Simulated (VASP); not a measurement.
# SiO₂: convergence, relaxation of the atoms

SiO₂, P1 (no. 1), 6 atoms in the cell. PBE; PAW potentials Si, O (PBE set). VASP 6.6.1.

Wanted: energy within 2 meV/atom; shortest distances from each atom, periodic images included within 0.005 Å.

What the run is for: geometry; Accuracy asked: standard.

POSCAR:
```
SiO2
1.0
    4.2331690000      0.0000000000      0.0000000000
    0.0000000000      4.2331690000      0.0000000000
    0.0000000000      0.0000000000      2.6934950000
Si O
2 4
Direct
    0.0021580000      0.0133580000     -0.0205840000
    0.4969430000      0.5148020000      0.4861140000
    0.7940380000      0.1804970000      0.4665610000
    0.2994550000      0.3006200000     -0.0056480000
    0.2049030000      0.8001410000      0.4809040000
    0.6753640000      0.6964940000     -0.0274780000
```

The series start from Plane-wave cutoff (eV): 520; k-point mesh: 3 × 3 × 5; Ionic threshold (EDIFFG): -0.01; Electronic threshold (eV): 1e-6; Precision mode (PREC): Accurate; Relaxation algorithm: IBRION=2; Electronic steps between moves: NELMIN=4 ALGO=Normal. Each series keeps the choices made before it, and each single choice may use up half of a tolerance.

## Plane-wave cutoff (eV)

| Plane-wave cutoff (eV) | Energy less reference (meV/atom) | Shortest distances from each atom, periodic images included, largest deviation (Å) | SCF iterations | Time (s) |
|---|---|---|---|---|
| 360 | -20.2 | 0.0034 | 105 | 24 |
| 400 | -8.3 | 0.0017 | 98 | 27 |
| 460 | 1.0 | 0.0000 | 98 | 30 |
| 520 | 3.7 | 0.0001 | 98 | 31 |
| 640 (reference) | 0.0 | 0.0000 | 98 | 42 |

Chosen: 640; the next looser run is off by more than half of the tolerance, so convergence isn't shown beyond this value.

## k-point mesh

| k-point mesh | Energy less reference (meV/atom) | Shortest distances from each atom, periodic images included, largest deviation (Å) | SCF iterations | Time (s) |
|---|---|---|---|---|
| 2 × 2 × 3 | 19.3 | 0.0010 | 98 | 30 |
| 3 × 3 × 4 | 2.6 | 0.0000 | 98 | 38 |
| 3 × 3 × 5 | 0.5 | 0.0000 | 98 | 42 |
| 4 × 4 × 7 | 0.0 | 0.0000 | 98 | 68 |
| 5 × 5 × 8 (reference) | 0.0 | 0.0000 | 98 | 102 |

Chosen: 3 × 3 × 5, the loosest value from which every tighter one stays within half of the tolerance.

## Ionic threshold (EDIFFG)

| Ionic threshold (EDIFFG) | Energy less reference (meV/atom) | Shortest distances from each atom, periodic images included, largest deviation (Å) | SCF iterations | Time (s) |
|---|---|---|---|---|
| -0.1 | 0.1 | 0.0040 | 59 | 22 |
| -0.05 | 0.0 | 0.0019 | 69 | 25 |
| -0.02 | 0.0 | 0.0004 | 82 | 32 |
| -0.01 | 0.0 | 0.0004 | 98 | 42 |
| -0.005 | 0.0 | 0.0001 | 106 | 39 |
| -0.002 (reference) | 0.0 | 0.0000 | 118 | 46 |

Chosen: -0.05.

## Electronic threshold (eV)

| Electronic threshold (eV) | Energy less reference (meV/atom) | Shortest distances from each atom, periodic images included, largest deviation (Å) | SCF iterations | Time (s) |
|---|---|---|---|---|
| 0.0001 | 0.0 | 0.0002 | 52 | 23 |
| 1e-5 | 0.0 | 0.0001 | 58 | 23 |
| 1e-6 | 0.0 | 0.0000 | 69 | 25 |
| 1e-7 (reference) | 0.0 | 0.0000 | 82 | 30 |

Chosen: 0.0001.

## Precision mode (PREC)

| Precision mode (PREC) | Energy less reference (meV/atom) | Shortest distances from each atom, periodic images included, largest deviation (Å) | SCF iterations | Time (s) |
|---|---|---|---|---|
| Normal | 0.0 | 0.0000 | 52 | 15 |
| Accurate (reference) | 0.0 | 0.0000 | 52 | 23 |

Chosen: Normal.

## Relaxation algorithm

| Relaxation algorithm | Energy less reference (meV/atom) | Shortest distances from each atom, periodic images included, largest deviation (Å) | SCF iterations | Time (s) |
|---|---|---|---|---|
| IBRION=2 | 0.0 | 0.0000 | 52 | 15 |
| IBRION=2 POTIM=0.2 | 0.0 | 0.0010 | 44 | 12 |
| IBRION=2 POTIM=0.8 | 0.0 | 0.0002 | 54 | 14 |
| IBRION=1 | 0.0 | 0.0027 | 36 | 9.6 |
| IBRION=1 POTIM=0.2 | 0.0 | 0.0019 | 35 | 10 |
| IBRION=1 POTIM=0.3 NFREE=10 | 0.0 | 0.0023 | 31 | 10 |
| IBRION=3 POTIM=0.2 SMASS=0.4 | 0.0 | 0.0017 | 96 | 29 |
| IBRION=3 POTIM=0.3 | 0.0 | 0.0017 | 56 | 14 |

Chosen: IBRION=1 POTIM=0.3 NFREE=10, the fastest of those that stay within half of the tolerance.

## Electronic steps between moves

| Electronic steps between moves | Energy less reference (meV/atom) | Shortest distances from each atom, periodic images included, largest deviation (Å) | SCF iterations | Time (s) |
|---|---|---|---|---|
| NELMIN=4 ALGO=Normal | 0.0 | 0.0000 | 31 | 10 |
| ALGO=Normal | 0.0 | 0.0017 | 32 | 7.7 |
| NELMIN=4 MAXMIX=40 ALGO=Normal | 0.0 | 0.0017 | 34 | 8.8 |
| NELMIN=4 ALGO=Fast | 0.0 | 0.0006 | 32 | 8.1 |
| NELMIN=4 MAXMIX=40 ALGO=Fast | 0.0 | 0.0012 | 40 | 9.6 |

Chosen: NELMIN=4 ALGO=Normal; no other choice that stays within half of the tolerance saves 30 % of the time.

## All choices together

| Input | Energy less reference (meV/atom) | Shortest distances from each atom, periodic images included, largest deviation (Å) | Time (s) |
|---|---|---|---|
| the program's defaults (naive) | -7.0 | 0.0019 | 6.7 |
| chosen settings | 0.6 | 0.0017 | 10 |
| reference settings throughout | 0.0 | 0.0000 | 128 |

The chosen settings stay within the tolerance of the reference run, but the reference itself isn't shown to be converged in: Plane-wave cutoff (eV).

## The input

INCAR:
```
SYSTEM = SiO2
  ALGO = Normal
  EDIFF = 1E-4
  EDIFFG = -0.05
  EFERMI = MIDGAP
  ENCUT = 640
  GGA = PE
  GGA_COMPAT = .False.
  IBRION = 1
  ISIF = 2
  ISMEAR = 0
  KPAR = 4
  LASPH = .True.
  LCHARG = .False.
  LREAL = .False.
  LWAVE = .False.
  NELM = 120
  NELMIN = 4
  NFREE = 10
  NSW = 120
  POTIM = 0.3
  PREC = Normal
  SIGMA = 0.03
```

KPOINTS:
```
Automatic mesh
0
Gamma
  3 3 5
  0 0 0
```

Commands:
```
cat potpaw_PBE.64/Si/POTCAR potpaw_PBE.64/O/POTCAR > POTCAR
mpirun -np 4 vasp_std > vasp.out
```

The chosen input took VASP 6.6.1 10 s on 4 cores (Intel Xeon 6975P-C (Granite Rapids)), a shared host.

## An input that fails: IBRION = 1 with the long step POTIM = 3.0

VASP's message: internal error in: us.F  at line: 1398 internal ERROR SETYLM_AUG: -42 62 3862 22 -43 61 61 If you are not a developer, you should not encounter this problem. Please submit a bug report.

Changes against the starting input:
```
- NSW = 120
- NELM = 120
- IBRION = 2
+ NSW = 30
+ NELM = 51
+ IBRION = 1
+ POTIM = 3.0
```
